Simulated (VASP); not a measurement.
SrAlSi:

```xyz
3
Lattice="4.2498 0.0000 0.0000 -2.1249 3.6804 0.0000 0.0000 0.0000 4.7795" Properties=species:S:1:pos:R:3 pbc="T T T"
Sr    0.0000    0.0000    0.0000
Si    0.0000    2.4536    2.3897
Al    2.1249    1.2268    2.3897
```

Measurements of this composition are mostly on another form, of space group No. 191.

```yaml
Program: VASP 6.6.1
Task: single point
Functional: PBE
Potentials_or_basis: VASP PAW PBE potentials, release 64 (Sr_sv, Si, Al)
Cutoff: 520 eV
k_mesh: 7 × 7 × 6
Occupations: fermi-dirac, width 0.05 eV
Spin: no spin polarisation
```

On this cell: pressure 0.3 GPa; largest force under 0.003 eV/Å; band gap on the k mesh none (metal or under the smearing width).

The same run follows on a disturbed copy (atoms moved at random, drawn with an rms of 0.05 Å):

```
Sr Si Al
1.0
     4.24978    0.00000    0.00000
    -2.12489    3.68042    0.00000
     0.00000    0.00000    4.77950
Sr Si Al
1 1 1
Direct
  0.00176 0.00477 0.98907
  0.31594 0.65426 0.50927
  0.67301 0.33823 0.50769
```

Task: What changes?

Result: The energy (extrapolated to zero smearing) moves by +19.5 meV/atom; pressure 0.6 GPa; largest force 0.967 eV/Å; band gap on the k mesh none (metal or under the smearing width).

Forces in eV/Å, atoms in the order of the input:
```
Sr  -0.020 -0.078  0.362
Si   0.704  0.643 -0.161
Al  -0.684 -0.565 -0.201
```

Stress tensor (GPa, compression positive):
```
 2.04  1.12 -0.02
 1.12 -0.08 -0.07
-0.02 -0.07 -0.05
```

Cost: of two timed runs behind this (PBE single point; inputs of 3 atoms), the shorter needed 28 s of wall time and the longer 1.9 min, on one MPI rank of Intel Xeon Platinum 8488C (Sapphire Rapids). Launch command: `mpirun -np 1 vasp_std > vasp.out`. The hosts were shared with other jobs.
